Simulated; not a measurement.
A (101̅) slab of NiO2 (C2/m (No. 12)), 6 planes, outer planes NiO2 (top) and NiO2 (bottom), with 18 atoms (Ni6O12) in a surface cell of A = 15.601 Å², as cut from the bulk:

```
CELL_PARAMETERS angstrom
2.81364 0.00000 0.00000
0.00000 5.54466 0.00000
0.00000 0.00000 25.05019
ATOMIC_POSITIONS crystal
O 0.00000 0.03530 0.29940
Ni 0.50000 0.25880 0.30346
O 0.00000 0.48230 0.30753
O 0.50000 0.29410 0.37801
Ni 0.00000 0.51760 0.38208
O 0.50000 0.74110 0.38614
O 0.00000 0.55290 0.45663
Ni 0.50000 0.77640 0.46069
O 0.00000 0.99990 0.46476
O 0.50000 0.81170 0.53524
Ni 0.00000 0.03520 0.53931
O 0.50000 0.25870 0.54337
O 0.00000 0.07050 0.61386
Ni 0.50000 0.29400 0.61792
O 0.00000 0.51750 0.62199
O 0.50000 0.32930 0.69247
Ni 0.00000 0.55280 0.69654
O 0.50000 0.77630 0.70060
```

All numbers below come from an electronic-structure code, DFT PBE+D3(BJ), scalar-relativistic, plane waves, PAW. Settings: cutoff 420 eV, Γ-centred mesh 9×5×1 on the computed 18-atom cell, Gaussian smearing of 0.05 eV; no spin polarisation.

Against the same 18 atoms in the bulk, the slab as cut lies 3.078 eV higher and the relaxed slab 2.586 eV higher. Bulk and slab both ran without spin polarisation, so these energies, and the surface energy and work of the cut from them, are those of a non-magnetic state, though Ni often carries moments.

Problem. Work out the surface energy before and after relaxation.

Solution. The slab has two faces, so γ = (E_slab − N·E_bulk)/(2A), the mean of both. As cut: 3.078/(2 × 15.601) = 0.0986 eV/Å², and 1 eV/Å² = 16.02 J/m², so γ = 1.58 J/m². Relaxed: 2.586/(2 × 15.601) = 0.0829 eV/Å² = 1.33 J/m². Relaxation recovers 16 % of the cost of cutting.

Problem. What is the ideal work of this cut, per area?

Solution. Griffith's ideal work is 2γ: 3.16 J/m² if the new faces stay rigid, 2.66 J/m² if they relax. One thickness was run, 6 planes, so γ can still shift with it.

The slab was run without spin polarisation; whether its Ni atoms carry moments at the surface wasn't tested.

Wall times, where recorded: PBE+D3(BJ) cell relaxation (3 atoms), 27 s on 2 threads of Intel Xeon Platinum 8259CL (Skylake/Cascade Lake); PBE+D3(BJ) single point (18 atoms), 34 s on 2 threads of Intel Xeon 6975P-C (Granite Rapids); PBE+D3(BJ) relaxation (18 atoms), 3 min on 2 threads of Intel Xeon 6975P-C (Granite Rapids). Launch command: `dft run input.yaml --threads 2 --pin off --max-ram 5120MiB --backend cpu --events-out ev --progress --plain --runs-dir out`. The times give a sense of scale, and aren't a controlled comparison. The hosts were shared with other jobs. The program was a development build.
